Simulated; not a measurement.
# LuAl2Ge2 (P-3m1): the equilibrium volume

Aim: the volume at which the pressure of LuAl2Ge2 (P-3m1) vanishes.

Program: an electronic-structure code. Level of theory: DFT PBE, scalar-relativistic, plane waves, PAW. These are calculated values, not measurements.

1 further run of the same task is left out (it didn't finish).

**1. The structure to begin with**

It takes space group P-3m1 (No. 164, trigonal). Conventional cell: a = 4.222 Å, b = 4.222 Å, c = 6.867 Å, α = 90.00°, β = 90.00°, γ = 120.00°. Lu (site symmetry -3m) has 6 Ge at 2.99 Å as nearest neighbours. Al (site symmetry 3m) is surrounded by 4 Ge at 2.55 to 2.63 Å. Around Ge (site symmetry 3m) lie 4 Al at 2.55 to 2.63 Å.

Structure file:

```xyz
5
Lattice="4.2223 0.0000 0.0000 -2.1111 3.6566 0.0000 0.0000 0.0000 6.8670" Properties=species:S:1:pos:R:3 pbc="T T T"
Lu    0.0000    0.0000    0.0000
Al    0.0000    2.4377    4.3674
Al    2.1111    1.2189    2.4996
Ge    0.0000    2.4377    1.7389
Ge    2.1111    1.2189    5.1282
```

**2. The first run (PBE, 6×6×4 mesh)**

File input.yaml:

```yaml
crystal:
  lattice:
    - [4.222284193, 2.9e-09, 0.0]
    - [-2.111142099, 3.6566053716, 0.0]
    - [0.0, 0.0, 6.8670356616]
  atoms:
    - { symbol: Lu, position: [0.0, 0.0, 0.0] }
    - { symbol: Al, position: [0.3333333333, 0.6666666667, 0.6359955565] }
    - { symbol: Al, position: [0.6666666667, 0.3333333333, 0.3640044435] }
    - { symbol: Ge, position: [0.3333333333, 0.6666666667, 0.2532215871] }
    - { symbol: Ge, position: [0.6666666667, 0.3333333333, 0.7467784129] }
basis:
  ecutwfc: 420
kpoints:
  mp_grid: { grid: [6, 6, 4] }
hamiltonian:
  xc: pbe
scf:
  occupations: { method: gaussian, width: 0.1 }
output:
  forces: true
  stress: true
  eigenvalues: true
```

On the command line:

```console
$ dft run input.yaml --threads 8 --pin off --max-ram 14336MiB --backend cpu --events-out ev --progress --plain --runs-dir out
```

After this run come: Relaxing cell and atoms.

Before running it: what results should come out? Wanted: volume; pressure; conventional cell; gap on the mesh.

**Answer**, as computed:

| quantity | value |
| --- | --- |
| volume | 20.436 Å³/atom |
| pressure | -0.02 GPa |
| conventional cell | a = 4.280 Å, b = 4.280 Å, c = 6.441 Å, α = 90.00°, β = 90.00°, γ = 120.00° |
| gap on the mesh | none (metal) |

**Reading.** From the first run shown, the volume went from 21.20 to 20.44 Å³/atom (-3.6 %) in 2 runs, where the pressure is zero within 0.02 GPa. Spin–orbit coupling is left out, though the cell holds Lu; it splits the 4f levels.

Wall time of the runs with 5 atoms in the input: PBE single point, 1.2 s; PBE cell relaxation, 16 s. They ran on 8 threads of AMD EPYC 7R13 (Zen 3). The times give a sense of scale, and aren't a controlled comparison. The hosts were shared, and the program was a development build.
